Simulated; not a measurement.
A 2-atom cell of CaS started from a crystallographic database, relaxed with r2SCAN in a PAW code. The symmetry is Fm-3m (No. 225, cubic); a = 5.696 Å in the conventional setting, 23.10 Å³ an atom. Around Ca lie 6 S at 2.85 Å; around S lie 6 Ca at 2.85 Å.

The axes x, y and z are those of this cell:
```xyz
2
Lattice="0.0000 2.8479 2.8479 2.8479 0.0000 2.8479 2.8479 2.8479 0.0000" Properties=species:S:1:pos:R:3 pbc="T T T"
Ca    0.0000    0.0000    0.0000
S     2.8479    2.8479    2.8479
```

Unstrained: With PBE the valence top lies at Γ and the conduction bottom at X, 2.363 eV higher; the smallest vertical gap, at X, is 3.169 eV. The r2SCAN gap is indirect, 2.801 eV (Γ to X), below the direct gap of 3.629 eV at X. The HSE06 gap is indirect, 3.411 eV (Γ to X), below the direct gap of 4.317 eV at X. Meshes: PBE 8×8×8, r2SCAN 8×8×8, HSE06 6×6×6. Strains are changes of length per length. After each strain the atoms were relaxed again with r2SCAN within the symmetry that the strain leaves, so tilts or polar shifts that break it weren't tested; points keep the names that they have in the unstrained zone. (Simulation; spin polarisation is off.)

Question: Apply isotropic +1.88 % on every length. How far does the gap move, against the unstrained cell?

Answer: PBE: the gap goes from 2.363 to 2.477 eV (+0.114 eV). r2SCAN: the gap goes from 2.801 to 2.917 eV (+0.116 eV). HSE06: the gap goes from 3.411 to 3.534 eV (+0.123 eV). The r2SCAN energy rises by 13.3 meV an atom.

Question: Estimate what uniaxial +4.46 % along x, other directions held does to the gap.

Answer: PBE: the gap goes from 2.363 to 2.446 eV (+0.083 eV); with r2SCAN the top three valence levels at Γ, degenerate before, become 2+1 from the top over 20 meV. r2SCAN: the gap goes from 2.801 to 2.884 eV (+0.083 eV). HSE06: the gap goes from 3.411 to 3.504 eV (+0.093 eV). The r2SCAN energy rises by 16.3 meV an atom.

The meshes of the hybrids are coarse, so their gaps aren't converged to the digits shown.

The splittings at Γ are without spin-orbit coupling, which regroups them where it is of like size or larger.

Run times: 12 timed runs behind this (inputs of 2 atoms) took 0.81 to 38 s of wall time each (median 2.9 s), on 2 to 4 threads of Arm Neoverse N1 or Arm Neoverse V1. For example: PBE single point (2 runs), 0.81 to 1.3 s each on 4 threads; PBE band structure, 1.6 s on 2 threads; r2SCAN single point (3 runs), 1.8 to 3.2 s each on 2 to 4 threads; PBE relaxation, 2.6 s on 2 threads; r2SCAN relaxation, 5.2 s on 2 threads; HSE06 single point (3 runs), 35 to 38 s each on 2 to 4 threads. Each time covers all that its run computed. The hosts were shared, and the program was a development build.
